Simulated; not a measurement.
**Gd vacancy in Gd2InNi2**

Computed with a plane-wave PAW code (scalar-relativistic, PAW set soft_2): PBE, collinear spin, 420 eV cutoff, k-mesh 3×3×3.

The relaxed host crystal (no gap at this level of theory):

```xyz
5
Lattice="1.9587 -7.1672 0.0000 1.9587 7.1672 0.0000 0.0000 0.0000 3.7636" Properties=species:S:1:pos:R:3 pbc="T T T"
Gd    1.9587    1.9701    1.8818
Gd    1.9587   -1.9701    1.8818
In    0.0000    0.0000    0.0000
Ni    1.9587    4.3111    0.0000
Ni    1.9587   -4.3111    0.0000
```

Supercell of 20 atoms, rows of the matrix [[-2,-2,0],[1,0,1],[0,1,1]] times the cell vectors; Gd vacancy at (0.363, 0.637, 0.500) in fractions of the cell above. Atoms are relaxed at the host's cell, from a start shaken by 0.05 Å near the defect. The cell loses 1 of its 8 Gd, so this is a heavily defective crystal.

Distances from the empty Gd site (Å), by shell of the perfect crystal:

| shell | perfect crystal | relaxed, charge 0 |
| --- | --- | --- |
| 4 Ni | 2.86 | 2.79 (2.78 to 2.80) |
| 2 Ni | 3.00 | 3.04 |

| charge | moment of the cell (μB) | gap of the cell on the mesh (eV) |
| --- | --- | --- |
| 0 | 49.76 | 0.00 |

At charge 0 the unpaired electrons sit on atoms with moments (μB): 7 Gd of 6.95.

Formation energy of the neutral defect: 3.27 eV, taking atoms from and to the elements' standard states (no corrections for gases), so it belongs to those chemical potentials alone.

Relaxed cell at charge 0:

```
Gd2InNi2 V_Gd charge 0
1.0
    -7.8349    0.0000    0.0000
     1.9587   -7.1672    3.7636
     1.9587    7.1672    3.7636
Gd In Ni
7 4 8
Direct
  0.6289 0.6170 0.8967
  0.8744 0.1099 0.3882
  0.1198 0.6013 0.8810
  0.3744 0.3948 0.1032
  0.6226 0.8891 0.6109
  0.8744 0.3885 0.1096
  0.1262 0.8872 0.6089
  0.2582 0.4792 0.4879
  0.4906 0.0100 0.0188
  0.7264 0.4813 0.4882
  0.0224 0.0099 0.0168
  0.2480 0.6945 0.2998
  0.5008 0.1982 0.8035
  0.7517 0.7038 0.3035
  0.9971 0.1946 0.7943
  0.2550 0.2966 0.6914
  0.4938 0.8067 0.2014
  0.7406 0.2979 0.6938
  0.0081 0.8043 0.2001
```

Caveats: Gd without a U keeps its half-filled shell, but its 4f levels lie too near the Fermi level; open f or d shells may hold a state above the lowest; small supercell, so energies and levels can be off by tenths of an eV; one random start near the defect, so other minima are possible.

Wall time of the runs, where recorded: PBE single point (20 atoms), 27 s; PBE cell relaxation (5 atoms), 42 s; PBE relaxation (19 atoms), 3.9 min. They ran on 8 threads of Intel Xeon 6975P-C (Granite Rapids). Launch command: `dft run input.yaml --threads 8 --pin off --max-ram 14336MiB --backend cpu --events-out ev --progress --plain --runs-dir out`. The times give a sense of scale, and aren't a controlled comparison. The machines were shared with other jobs. The program was a development build.
